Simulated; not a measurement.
# Equation of state of Sn

```cif
data_structure
_symmetry_space_group_name_H-M 'Fd-3m:1'
_symmetry_Int_Tables_number 227
_cell_length_a 6.5700
_cell_length_b 6.5700
_cell_length_c 6.5700
_cell_angle_alpha 90.000
_cell_angle_beta 90.000
_cell_angle_gamma 90.000
_cell_volume 283.59
loop_
_atom_site_label
_atom_site_type_symbol
_atom_site_symmetry_multiplicity
_atom_site_Wyckoff_symbol
_atom_site_fract_x
_atom_site_fract_y
_atom_site_fract_z
_atom_site_occupancy
Sn1 Sn 8 a 0.50000 0.00000 0.50000 1
```

The runs use the primitive cell with vectors (0.000, 3.285, 3.285), (3.285, 0.000, 3.285), (3.285, 3.285, 0.000) Å, to which the k mesh refers.

Structure from Materials Project entry mp-117 (possibly hypothetical), not relaxed further.

No spin–orbit coupling, which matters for the heavy atoms here.

Levels of theory: DFT, r2SCAN, all-electron LAPW, scalar-relativistic; DFT, r2SCAN, PAW with the program's default frozen-core files, scalar-relativistic.

For LAPW: a Γ-centred 9×9×9 k mesh, Fermi–Dirac smearing of 0.08 eV, basis error target 1 meV/atom, no spin polarisation. PAW takes a cutoff of 500 eV at this cell (files made with PBE, cores remade for this functional). The runs share mesh, smearing and spin set-up. Plane-wave (PAW) pressures include the program's estimate of the Pulay term.

The cell above is scaled evenly, with fractional coordinates and shape held.

```json
{"V/V(cell)": "0.9500", "V (Å³/atom)": "33.676", "P, LAPW (GPa)": "2.43", "P, PAW (GPa)": "2.42", "free energy over the lowest listed, PAW (meV/atom)": "12.5"}
{"V/V(cell)": "0.9750", "V (Å³/atom)": "34.563", "P, LAPW (GPa)": "1.11", "P, PAW (GPa)": "1.10", "free energy over the lowest listed, PAW (meV/atom)": "2.8"}
{"V/V(cell)": "1.0000", "V (Å³/atom)": "35.449", "P, LAPW (GPa)": "-0.04", "P, PAW (GPa)": "-0.05", "free energy over the lowest listed, PAW (meV/atom)": "0.0"}
{"V/V(cell)": "1.0250", "V (Å³/atom)": "36.335", "P, LAPW (GPa)": "-1.03", "P, PAW (GPa)": "-1.03", "free energy over the lowest listed, PAW (meV/atom)": "3.0"}
{"V/V(cell)": "1.0500", "V (Å³/atom)": "37.221", "P, LAPW (GPa)": "-1.87", "P, PAW (GPa)": "-1.88", "free energy over the lowest listed, PAW (meV/atom)": "11.2"}
```

Task: What do Birch–Murnaghan fits to the pressures give?

Result: LAPW: V0 = 35.42 Å³/atom, B0 = 43 GPa, B0′ = 4.9; PAW: V0 = 35.41 Å³/atom, B0 = 43 GPa, B0′ = 4.9.

PAW's V0 lies -0.01 % from the all-electron value and its B0 0.0 %. Symmetry fixes shape and coordinates here, so this is the relaxed modulus.

Cost: 10 timed runs behind this (inputs of 2 atoms) took 7.9 to 28 s of wall time each (median 14 s), on one thread of Arm Neoverse V1. Launch command: `dft run input.yaml --threads 1 --pin off --max-ram 2048MiB --backend cpu --events-out ev --progress --plain --runs-dir out`. The hosts were shared with other jobs. The program was a development build.
